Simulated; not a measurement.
Write a Python script for the Python package of the program (0.2.0) that makes a breakdown of dispersion, smearing and cutoff terms of MgO2, space group R-3m. Level of theory (first run): RPBE, PAW, cutoff 340 eV, 11×11×11 k-points, Fermi-Dirac smearing of 0.02 eV, D4 dispersion.

```cif
data_structure
_symmetry_space_group_name_H-M 'P 1'
_symmetry_Int_Tables_number 1
_cell_length_a 3.9549
_cell_length_b 3.9549
_cell_length_c 3.9549
_cell_angle_alpha 47.878
_cell_angle_beta 47.878
_cell_angle_gamma 47.878
_cell_volume 31.17
loop_
_atom_site_label
_atom_site_type_symbol
_atom_site_fract_x
_atom_site_fract_y
_atom_site_fract_z
_atom_site_occupancy
Mg1 Mg 0.00000 0.00000 0.00000 1
O1 O 0.42879 0.42879 0.42879 1
O2 O 0.57121 0.57121 0.57121 1
```

The script, `terms.py`:
```python
'''Taking single terms out of the free energy of MgO2.'''

import logging
import sys
import warnings

import dft as az
from ase import Atoms

logging.basicConfig(stream=sys.stdout, format='%(name)s: %(message)s')
logger = logging.getLogger('run')
logger.setLevel(logging.INFO)


def main() -> None:
    warnings.simplefilter('ignore', az.DeckWarning)

    atoms = Atoms(
        ['Mg', 'O', 'O'],
        scaled_positions=[
            (0.0, 0.0, 0.0),
            (0.428786, 0.428786, 0.428786),
            (0.571214, 0.571214, 0.571214),
        ],
        cell=[
            (1.604761, 0.926509, 3.493979),
            (-1.604761, 0.926509, 3.493979),
            (0.0, -1.853018, 3.493979),
        ],
        pbc=True,
    )
    system = az.Crystal.from_ase(atoms)

    base = (
        system.calculation()
        .kpoints(mesh=(11, 11, 11))
        .occupations('Fermi-Dirac', width=0.02)
    )
    with_term = base.functional('rpbe', dispersion='d4').basis(340).cutoff_correction(590).run(threads=1).report
    without = base.functional('rpbe').basis(340).run(threads=1).report
    finer = base.functional('rpbe').basis(590).run(threads=1).report
    removed = az.free_energy_without(with_term, az.EnergyTerm.DISPERSION)
    logger.info(f'dispersion term            {with_term["components"]["e_disp"]:.5f} eV')
    logger.info(f'F less dispersion          {removed:.5f} eV, run without it {without["free_energy_ev"]:.5f} eV')
    logger.info(f'F less smearing term       {az.free_energy_without(without, az.EnergyTerm.SMEARING):.5f} eV')
    logger.info(f'estimated gain to 590 eV   {with_term["cutoff_correction"]["energy_ev"]:.5f} eV, found {finer["free_energy_ev"] - without["free_energy_ev"]:.5f} eV')


if __name__ == '__main__':
    main()
```

Running `python terms.py` prints:
```text
RunWarning: dispersion: an atom stands within reach of a switch of its C6 between two reference coordination numbers of its element: through that C6 alone, e_disp changes by 0.025 eV or more while the distances to its neighbours run over a stretch of 0.05 Å that contains this geometry (sites counted from 0 in the run's list of atoms or, in a supercell that it derives, in that cell's: here a list of 3) — site 0 (Mg): coordination number 8.020 (about 7.52 to 8.52 with every neighbour 0.05 Å [...]
run: dispersion term            -0.83979 eV
run: F less dispersion          -3064.62157 eV, run without it -3064.62157 eV
run: F less smearing term       -3064.62157 eV
run: estimated gain to 590 eV   -0.24456 eV, found -0.24180 eV
```
(Warnings from the package without file and line, shortened.)

Reading the output:
- These settings explore the input space; cutoff and mesh may be short of convergence.
- The cutoff lies under the one recommended for these potentials in some of the runs.
- The structure comes from a database of computed cells and needn't be a stable or known phase.
- The script silences the warnings on its input, which a real study should read.
- Finished in 6.9 s on 1 thread of Intel(R) Xeon(R) Platinum 8488C (Sapphire Rapids) (shared host), peak memory 0.46 GiB.

(Lines on the test bed's own set-up are left out of the output.)
